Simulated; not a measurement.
Runs of the program on Cu. The structure is tetragonal, space group I4/mmm (No. 139). The conventional cell has a = 2.886 Å, b = 2.886 Å, c = 2.752 Å, α = 90.00°, β = 90.00°, γ = 90.00°. Cu (site symmetry 4/mmm) has 10 Cu at 2.46 to 2.75 Å as nearest neighbours. This isn't the form of Cu at room conditions, which is fcc.

```csv
task,level,spin,U,cell,cutoff (eV),smearing,pressure (GPa),V0 of scaled cells (Å³/atom),B0 (GPa)
equation of state,LDA,off,-,as given,-,fermi-dirac 0.05 eV,-,10.93,186
relaxation of cell and atoms,PBEsol,"collinear, ferromagnetic start",-,relaxed from: cell strained at random at fixed volume,-,methfessel-paxton 0.1 eV,0.0,-,-
band structure,LDA,off,-,as given,322,fermi-dirac 0.05 eV,-7.8,-,-
band structure,PBEsol,off,-,as given,322,fermi-dirac 0.05 eV,-1.4,-,-
equation of state,PBEsol,off,-,as given,-,fermi-dirac 0.05 eV,-,(b),165
relaxation of the atoms,LDA+U,off,Cu d U = 0.0 eV,atoms relaxed from: cell strained at random at fixed volume,-,methfessel-paxton 0.2 eV,-7.5,-,-
equation of state,r2SCAN,off,-,as given,-,fermi-dirac 0.05 eV,-,(a),(c)
```

Alike in all rows: potentials or basis all-electron LAPW, scalar-relativistic; k mesh 13 × 13 × 13; basis error allowed 0.001 eV/atom.

Question: Estimate the missing entries.

Answer: (a) 11.47; (b) 11.36; (c) 159.

Caveats: the cell was scaled at fixed shape and fractional positions, which overstates the stiffness of a crystal with free parameters, most of all of layers and chains (some runs); U is the effective U less J, on atomic orbitals that reach past the spheres (some runs); U without spin polarisation on a metal has little footing (some runs); the U is typed as a test and isn't derived for this compound (some runs).

Not every run made on this cell is shown here.

Wall times: LDA band structure, 13 s; PBEsol band structure, 13 s; LDA equation of state, 83 s; PBEsol equation of state, 86 s; r2SCAN equation of state, 98 s; LDA+U relaxation, 2.6 min; PBEsol cell relaxation, 19 min. They ran on one thread of various Arm Neoverse and Intel Xeon processors. Launch command of the longest: `dft run input.yaml --threads 1 --pin off --max-ram 3072MiB --backend cpu --events-out ev --progress --plain --runs-dir out`. This isn't a like-for-like benchmark. The hosts were shared, and the program was a development build.
